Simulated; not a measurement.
# CdTe: a frozen normal mode

Aim: for CdTe, freeze in mode 10 at growing amplitude.

The COD entry's cell or inner coordinates are ideal or old and differ from later refinements, so a difference from it is no clean test against experiment.

Program: an electronic-structure code. Level of theory: DFT r2SCAN, scalar-relativistic, plane waves, PAW. These are calculated values, not measurements.

3 further runs of the same task are left out: 3 set aside as unsound or not needed. Runs told in other sessions of the task aren't counted.

## (1) The structure to begin with

Symmetry: F-43m, No. 216, cubic system. Conventional cell: a = 6.556 Å, b = 6.556 Å, c = 6.556 Å, α = 90.00°, β = 90.00°, γ = 90.00°. Around Cd (site symmetry -43m) lie 4 Te at 2.84 Å. Around Te (site symmetry -43m) lie 4 Cd at 2.84 Å.

Structure file:

```cif
data_structure
_symmetry_space_group_name_H-M 'F-43m'
_symmetry_Int_Tables_number 216
_cell_length_a 6.5558
_cell_length_b 6.5558
_cell_length_c 6.5558
_cell_angle_alpha 90.000
_cell_angle_beta 90.000
_cell_angle_gamma 90.000
_cell_volume 281.76
loop_
_atom_site_label
_atom_site_type_symbol
_atom_site_symmetry_multiplicity
_atom_site_Wyckoff_symbol
_atom_site_fract_x
_atom_site_fract_y
_atom_site_fract_z
_atom_site_occupancy
Cd1 Cd 4 a 0.00000 0.00000 0.00000 1
Te1 Te 4 d 0.75000 0.25000 0.25000 1
```

It is built from the cell relaxed beforehand with the same method (35.22 Å³/atom).

## (2) Zero of energy

The cell is repeated 2 times, 4 atoms in all. The reference gives a free energy of -30528.2773 eV, pressure 0.04 GPa, largest force 0.001 eV/Å and gap on the mesh 1.17 eV. It was computed beforehand with the settings of the runs below.

## (3) Setting up a frozen normal mode

Mode 10 of the phonon run on this cell, counted from the lowest, is frozen in: each atom moves by x times its row below, so x is the largest displacement.

```
atom      ux      uy      uz
 Cd1  -0.405  -0.405  -0.809
 Cd2   0.405   0.405   0.809
 Te3   0.408   0.408   0.817
 Te4  -0.408  -0.408  -0.817
```

## (4) At x = -0.200 Å

input.yaml

```yaml
crystal:
  lattice:
    - [0.0, -3.2778966132, -3.2778966132]
    - [-3.2778966132, 0.0, -3.2778966132]
    - [3.2778966132, 3.2778966132, -6.5557932264]
  atoms:
    - { symbol: Cd, position: [-0.0246886693, -0.0246886693, -3.369e-07] }
    - { symbol: Cd, position: [0.5246886693, 0.5246886693, 0.5000003369] }
    - { symbol: Te, position: [0.3999089854, 0.3999089854, 0.87500053] }
    - { symbol: Te, position: [0.8500910146, 0.8500910146, 0.37499947] }
basis:
  ecutwfc: 500
kpoints:
  mp_grid: { grid: [6, 6, 8] }
hamiltonian:
  xc: r2scan
scf:
  occupations: { method: gaussian, width: 0.05 }
output:
  forces: true
  stress: true
  eigenvalues: true
```

Run with:

```
$ dft run input.yaml --threads 2 --pin off --max-ram 5120MiB --backend cpu --events-out ev --progress --plain --runs-dir out
```

## (5) Point x = 0.150 Å

input.yaml

```yaml
crystal:
  lattice:
    - [0.0, -3.2778966132, -3.2778966132]
    - [-3.2778966132, 0.0, -3.2778966132]
    - [3.2778966132, 3.2778966132, -6.5557932264]
  atoms:
    - { symbol: Cd, position: [0.018516502, 0.018516502, 2.526e-07] }
    - { symbol: Cd, position: [0.481483498, 0.481483498, 0.4999997474] }
    - { symbol: Te, position: [0.3563182609, 0.3563182609, 0.8749996025] }
    - { symbol: Te, position: [0.8936817391, 0.8936817391, 0.3750003975] }
basis:
  ecutwfc: 500
kpoints:
  mp_grid: { grid: [6, 6, 8] }
hamiltonian:
  xc: r2scan
scf:
  occupations: { method: gaussian, width: 0.05 }
output:
  forces: true
  stress: true
  eigenvalues: true
```

## (6) At x = -0.100 Å

input.yaml

```yaml
crystal:
  lattice:
    - [0.0, -3.2778966132, -3.2778966132]
    - [-3.2778966132, 0.0, -3.2778966132]
    - [3.2778966132, 3.2778966132, -6.5557932264]
  atoms:
    - { symbol: Cd, position: [-0.0123443347, -0.0123443347, -1.684e-07] }
    - { symbol: Cd, position: [0.5123443347, 0.5123443347, 0.5000001684] }
    - { symbol: Te, position: [0.3874544927, 0.3874544927, 0.875000265] }
    - { symbol: Te, position: [0.8625455073, 0.8625455073, 0.374999735] }
basis:
  ecutwfc: 500
kpoints:
  mp_grid: { grid: [6, 6, 8] }
hamiltonian:
  xc: r2scan
scf:
  occupations: { method: gaussian, width: 0.05 }
output:
  forces: true
  stress: true
  eigenvalues: true
```

## (7) x = 0.050 Å

input.yaml

```yaml
crystal:
  lattice:
    - [0.0, -3.2778966132, -3.2778966132]
    - [-3.2778966132, 0.0, -3.2778966132]
    - [3.2778966132, 3.2778966132, -6.5557932264]
  atoms:
    - { symbol: Cd, position: [0.0061721673, 0.0061721673, 8.42e-08] }
    - { symbol: Cd, position: [0.4938278327, 0.4938278327, 0.4999999158] }
    - { symbol: Te, position: [0.3687727536, 0.3687727536, 0.8749998675] }
    - { symbol: Te, position: [0.8812272464, 0.8812272464, 0.3750001325] }
basis:
  ecutwfc: 500
kpoints:
  mp_grid: { grid: [6, 6, 8] }
hamiltonian:
  xc: r2scan
scf:
  occupations: { method: gaussian, width: 0.05 }
output:
  forces: true
  stress: true
  eigenvalues: true
```

## (8) At x = 0.175 Å

input.yaml

```yaml
crystal:
  lattice:
    - [0.0, -3.2778966132, -3.2778966132]
    - [-3.2778966132, 0.0, -3.2778966132]
    - [3.2778966132, 3.2778966132, -6.5557932264]
  atoms:
    - { symbol: Cd, position: [0.0216025856, 0.0216025856, 2.947e-07] }
    - { symbol: Cd, position: [0.4783974144, 0.4783974144, 0.4999997053] }
    - { symbol: Te, position: [0.3532046378, 0.3532046378, 0.8749995362] }
    - { symbol: Te, position: [0.8967953622, 0.8967953622, 0.3750004638] }
basis:
  ecutwfc: 500
kpoints:
  mp_grid: { grid: [6, 6, 8] }
hamiltonian:
  xc: r2scan
scf:
  occupations: { method: gaussian, width: 0.05 }
output:
  forces: true
  stress: true
  eigenvalues: true
```

## (9) x = 0.125 Å

input.yaml

```yaml
crystal:
  lattice:
    - [0.0, -3.2778966132, -3.2778966132]
    - [-3.2778966132, 0.0, -3.2778966132]
    - [3.2778966132, 3.2778966132, -6.5557932264]
  atoms:
    - { symbol: Cd, position: [0.0154304183, 0.0154304183, 2.105e-07] }
    - { symbol: Cd, position: [0.4845695817, 0.4845695817, 0.4999997895] }
    - { symbol: Te, position: [0.3594318841, 0.3594318841, 0.8749996687] }
    - { symbol: Te, position: [0.8905681159, 0.8905681159, 0.3750003313] }
basis:
  ecutwfc: 500
kpoints:
  mp_grid: { grid: [6, 6, 8] }
hamiltonian:
  xc: r2scan
scf:
  occupations: { method: gaussian, width: 0.05 }
output:
  forces: true
  stress: true
  eigenvalues: true
```

## (10) Point x = 0.075 Å

input.yaml

```yaml
crystal:
  lattice:
    - [0.0, -3.2778966132, -3.2778966132]
    - [-3.2778966132, 0.0, -3.2778966132]
    - [3.2778966132, 3.2778966132, -6.5557932264]
  atoms:
    - { symbol: Cd, position: [0.009258251, 0.009258251, 1.263e-07] }
    - { symbol: Cd, position: [0.490741749, 0.490741749, 0.4999998737] }
    - { symbol: Te, position: [0.3656591305, 0.3656591305, 0.8749998012] }
    - { symbol: Te, position: [0.8843408695, 0.8843408695, 0.3750001988] }
basis:
  ecutwfc: 500
kpoints:
  mp_grid: { grid: [6, 6, 8] }
hamiltonian:
  xc: r2scan
scf:
  occupations: { method: gaussian, width: 0.05 }
output:
  forces: true
  stress: true
  eigenvalues: true
```

(Steps that only read results are left out.)

Before running it: what results should come out? Wanted: harmonic wavenumber of the mode.

**Answer**, as computed:

```
                                          quantity     value
                   harmonic wavenumber of the mode  139 cm⁻¹
the same from the force at an amplitude of 0.050 Å  140 cm⁻¹
```

What this shows: The force at the smallest amplitude gives 140 cm⁻¹ against 139 cm⁻¹ from the phonon run, so the curve is close to a parabola there. The undisturbed cell stays the lowest of the sampled points. The gap on the mesh stays between 1.14 and 1.17 eV. Spin-orbit coupling is left out, which matters for the bands of Te.

Time and hardware: 8 of the runs behind this (r2SCAN single point; inputs of 4 atoms) took 36 to 49 s of wall time each (median 36 s), on 2 threads of Arm Neoverse V2. The hosts were shared with other jobs. The program was a development build.
